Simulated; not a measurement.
## BaO (Fm-3m): r²SCAN against PBEsol

```
CELL_PARAMETERS angstrom
0.00000 2.77211 2.77211
2.77211 0.00000 2.77211
2.77211 2.77211 0.00000
ATOMIC_POSITIONS crystal
Ba 0.00000 0.00000 0.00000
O 0.50000 0.50000 0.50000
```

This cell (21.30 Å³ an atom) was relaxed by PAW under r²SCAN, and each functional gets its own cell relaxed so. Quantity: Kohn-Sham band edges (generalised Kohn-Sham for r²SCAN; the gap between refined extrema, the direct gap on the fine mesh).

Runs: (1) r²SCAN, all-electron LAPW, scalar-relativistic; k mesh 8×8×8, fixed occupations, basis error target 1 meV/atom. (2) PBEsol, all-electron LAPW, scalar-relativistic; k mesh 8×8×8, fixed occupations, basis error target 1 meV/atom.

Under r²SCAN: gap = 2.37 eV, least direct gap = 2.37 eV, electron conductivity mass = 0.503 mₑ, ε∞ without local fields (PAW) = 3.98.

Q: Which way does PBEsol move the volume, and by how much?

A: a = 5.490 Å, 20.69 Å³ an atom: 2.9 % smaller.

Q: What does PBEsol give for these quantities?

A: 

```json
{"quantity": "gap", "r²SCAN": "2.37 eV", "PBEsol": "1.84 eV", "change": "-23 %"}
{"quantity": "least direct gap", "r²SCAN": "2.37 eV", "PBEsol": "1.84 eV", "change": "-23 %"}
{"quantity": "electron conductivity mass", "r²SCAN": "0.503 mₑ", "PBEsol": "0.494 mₑ", "change": "-2 %"}
{"quantity": "ε∞ without local fields (PAW)", "r²SCAN": "3.98", "PBEsol": "4.52", "change": "+13 %"}
```

Keep in mind: no spin-orbit coupling on heavy atoms; semilocal gaps are low, and light masses and ε∞ follow the gap.

Timing: 6 timed runs behind this (inputs of 2 atoms) needed 6.1 to 44 s of wall time each (median 26 s), on one thread of Arm Neoverse V2 or Intel Xeon Platinum 8488C (Sapphire Rapids). Among them: r2SCAN band structure (2 runs), 29 to 30 s each; PBEsol band structure (2 runs), 23 to 44 s each. Each time covers all that its run computed. The hosts were shared with other jobs. The program was a development build.
